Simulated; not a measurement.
MoS2:

```
Mo S
1.0
     3.22746    0.00000    0.00000
    -1.61373    2.79507    0.00000
     0.00000    0.00000    6.31247
Mo S
1 2
Direct
  0.00000 0.00000 0.50000
  0.66667 0.33333 0.74468
  0.33333 0.66667 0.25532
```

Measurements of this composition are mostly on another form, of space group No. 194.

| Quantity | Value |
| --- | --- |
| Program | unnamed code |
| Task | relaxation of cell and atoms |
| Functional | RPBE |
| Dispersion | D3(BJ) |
| Potentials or basis | built-in PAW |
| Cutoff | 420 eV (not typed: the program's choice for these potentials) |
| k mesh | 9 × 9 × 4 |
| Occupations | fermi-dirac, width 0.05 eV |
| Spin | no spin polarisation |

At the start: volume 18.98 Å³/atom.

Q: Where does the relaxation end?

A: It ends after 10 steps and the volume is 13.72 Å³/atom (-27.7 %); space group P-3m1 (No. 164, to 0.05 Å).

The path:
```
step  energy change (eV)  largest force (eV/Å)  volume (Å³)
   1              0.0000                0.2308        56.94
   2             -0.4692                0.3843        51.08
   3             -0.6657                0.1331        44.52
   4             -0.7401                0.0355        43.42
   5             -0.7857                0.1161        41.87
   6             -0.7986                0.0197        40.66
   7             -0.8028                0.0392        41.57
   8             -0.8044                0.0473        41.19
   9             -0.8046                0.0065        41.17
  10             -0.8024                0.0070        41.17
```

Final structure:
```xyz
3
Lattice="3.0088 0.0000 0.0000 -1.5044 2.6057 0.0000 0.0000 0.0000 5.2509" Properties=species:S:1:pos:R:3 pbc="T T T"
Mo    0.0000    0.0000    2.6254
S     1.5044    0.8686    4.2272
S     0.0000    1.7371    1.0236
```

Caveat: the volume moved by over 15 %; the plane-wave basis is chosen anew once the cell has moved, so the energies of steps on either side of that aren't comparable; the PAW data sets come from PBE, with cores solved anew for the run's functional, which leaves a small shift of forces and pressure.

Timing: the RPBE+D3(BJ) cell relaxation behind this (3 atoms in its input) took 33 s on 2 threads of Intel Xeon at 2.5 GHz (Skylake/Cascade Lake), with a peak memory of 0.39 GiB. Command: `dft run input.yaml --threads 2 --pin off --max-ram 5632MiB --backend cpu --events-out ev --progress --plain --runs-dir out`. The host was shared, so the time is rough. The program was a development build.
